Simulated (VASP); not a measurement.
A run of VASP 6.6.1 is set up as follows.

Contents of POSCAR:

```
NiH2O2
3.3412
    0.999986837813      0.000000000000      0.000000000000
   -0.499993418921      0.866014004998      0.000000000000
    0.000000000000      0.000000000000      1.315842212379
Ni O H
1 2 2
Direct
    0.3333333333      0.6666666667      0.9885390000
    0.6666666667      0.3333333333      0.2072570000
    0.0000000000      0.0000000000      0.7906580000
    0.6666666667      0.3333333333      0.4302560000
    0.0000000000      0.0000000000      0.0170260000
```

Contents of INCAR.step1:

```
ALGO = Normal
EDIFF = 1E-6
ENCUT = 520
GGA = PE
ISIF = 2
ISMEAR = -1
ISPIN = 2
IVDW = 13
LASPH = T
LCHARG = T
LDAU = T
LDAUJ = 1 0 0
LDAUL = 2 -1 -1
LDAUPRINT = 1
LDAUTYPE = 2
LDAUU = 6 0 0
LMAXMIX = 4
LORBIT = 11
LREAL = F
LWAVE = F
MAGMOM = 1 0 0 0 0
NBANDS = 24
NELM = 120
NUPDOWN = 1
PREC = Accurate
SIGMA = 0.05
```

Contents of KPOINTS.step1:

```
k-points
0
Gamma
  9 9 6
```

File INCAR.step2:

```
ALGO = Normal
EDIFF = 1E-6
ENCUT = 520
GGA = PE
ICHARG = 11
ISIF = 2
ISMEAR = 0
ISPIN = 2
IVDW = 13
LASPH = T
LCHARG = F
LDAU = T
LDAUJ = 1 0 0
LDAUL = 2 -1 -1
LDAUPRINT = 1
LDAUTYPE = 2
LDAUU = 6 0 0
LMAXMIX = 4
LORBIT = 11
LREAL = F
LWAVE = F
MAGMOM = 1 0 0 0 0
NBANDS = 24
NELM = 120
NUPDOWN = 1
PREC = Accurate
SIGMA = 0.05
```

KPOINTS.step2

```
path GMKGALHA,LM,KH
15
line-mode
reciprocal
 0.0000000000  0.0000000000  0.0000000000  G
 0.5000000000  0.0000000000  0.0000000000  M

 0.5000000000  0.0000000000  0.0000000000  M
 0.3333333333  0.3333333333  0.0000000000  K

 0.3333333333  0.3333333333  0.0000000000  K
 0.0000000000  0.0000000000  0.0000000000  G

 0.0000000000  0.0000000000  0.0000000000  G
 0.0000000000  0.0000000000  0.5000000000  A

 0.0000000000  0.0000000000  0.5000000000  A
 0.5000000000  0.0000000000  0.5000000000  L

 0.5000000000  0.0000000000  0.5000000000  L
 0.3333333333  0.3333333333  0.5000000000  H

 0.3333333333  0.3333333333  0.5000000000  H
 0.0000000000  0.0000000000  0.5000000000  A

 0.5000000000  0.0000000000  0.5000000000  L
 0.5000000000  0.0000000000  0.0000000000  M

 0.3333333333  0.3333333333  0.0000000000  K
 0.3333333333  0.3333333333  0.5000000000  H
```

Potentials or basis: VASP PAW PBE potentials, release 64 (Ni, O, H).

Run with:

```console
$ cat potpaw_PBE.64/Ni/POTCAR potpaw_PBE.64/O/POTCAR potpaw_PBE.64/H/POTCAR > POTCAR
$ cp INCAR.step1 INCAR
$ cp KPOINTS.step1 KPOINTS
$ mpirun -np 1 vasp_std > vasp.out
$ cp INCAR.step2 INCAR
$ cp KPOINTS.step2 KPOINTS
$ mpirun -np 1 vasp_std > vasp.out
```

(1) Predict the dispersion energy per atom.

Results:

(1) -0.127 eV.

Caveat: the log is that of the step along the path at fixed density, whose energy, stress, charges and moments have no meaning; the total moment is fixed, so each spin has its own Fermi level; a cell with one magnetic atom can't hold antiferromagnetic order, which such compounds often take.

The PBE+D4+U band structure behind this (5 atoms in its input) needed 2.1 min of wall time on one MPI rank of Intel Xeon 6975P-C (Granite Rapids). The host was shared with other jobs, which can slow a run.
